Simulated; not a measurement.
The calculation used DFT PBE, scalar-relativistic, plane waves, PAW. All cells share a 420 eV cutoff and Γ-centred k meshes spaced at most about 0.3 Å⁻¹ (about 0.25 or finer for metals, 2π included). Spin is collinear in cells that carry moments; the others ran without spin or lost their moments.

These are static total energies at zero pressure.

Two relaxed structures of ZrSnTe:

A. (no moments)

Space group P4/mmm (No. 123). a = 4.034 Å, b = 4.034 Å, c = 5.890 Å, α = 90.00°, β = 90.00°, γ = 90.00°
| atom | site | symmetry | x | y | z |
| --- | --- | --- | --- | --- | --- |
| Zr | 1b | 4/mmm | 0.0000 | 0.0000 | 0.5000 |
| Sn | 1a | 4/mmm | 0.0000 | 0.0000 | 0.0000 |
| Te | 1d | 4/mmm | 0.5000 | 0.5000 | 0.5000 |

B. (parallel moments up to 0.8 μB)

Space group P4/mmm (No. 123). a = 4.259 Å, b = 4.259 Å, c = 5.754 Å, α = 90.00°, β = 90.00°, γ = 90.00°
| atom | site | symmetry | x | y | z |
| --- | --- | --- | --- | --- | --- |
| Zr | 1b | 4/mmm | 0.0000 | 0.0000 | 0.5000 |
| Sn | 1a | 4/mmm | 0.0000 | 0.0000 | 0.0000 |
| Te | 1c | 4/mmm | 0.5000 | 0.5000 | 0.0000 |

Question: Which placement of the atoms is lower in energy, and by how much?

Answer: A is lower, by 0.92 eV/atom. The two share one framework of sites and differ in which element sits where. A has space group P4/mmm (No. 123), 31.9 Å³/atom and no gap on its mesh; B has space group P4/mmm (No. 123), 34.8 Å³/atom and no gap. Counting Te atoms around Sn and Zr (those within 1.25 times the shortest such distance or 1.15 times the sum of covalent radii, 1.27 where that leaves under three; the shortest distance is added where it exceeds 1.18 times the sum of covalent radii), A has Zr 4, Sn 8 from 4.1 Å and B has Zr 8 from 4.2 Å, Sn 4. Their magnetic states differ too. The denser one is the lower, and pressure would at first widen the difference. In A, Zr is surrounded by 4 Te at 2.85 Å and 2 Sn at 2.94 Å; Sn has 2 Zr at 2.94 Å; Te is surrounded by 4 Zr at 2.85 Å. In B, Zr has 2 Sn at 2.88 Å; around Sn lie 2 Zr at 2.88 Å and 4 Te at 3.01 Å; Te is surrounded by 4 Sn at 3.01 Å. Both come from invented guesses. The lowest form computed isn't among them: it has space group P4/nmm (No. 129), 24.7 Å³/atom, is reached from a Materials Project cell and lies 0.58 eV/atom below the best shown.

Spin–orbit coupling, which can matter for Te, is left out. The magnetic state reached may not be the lowest.
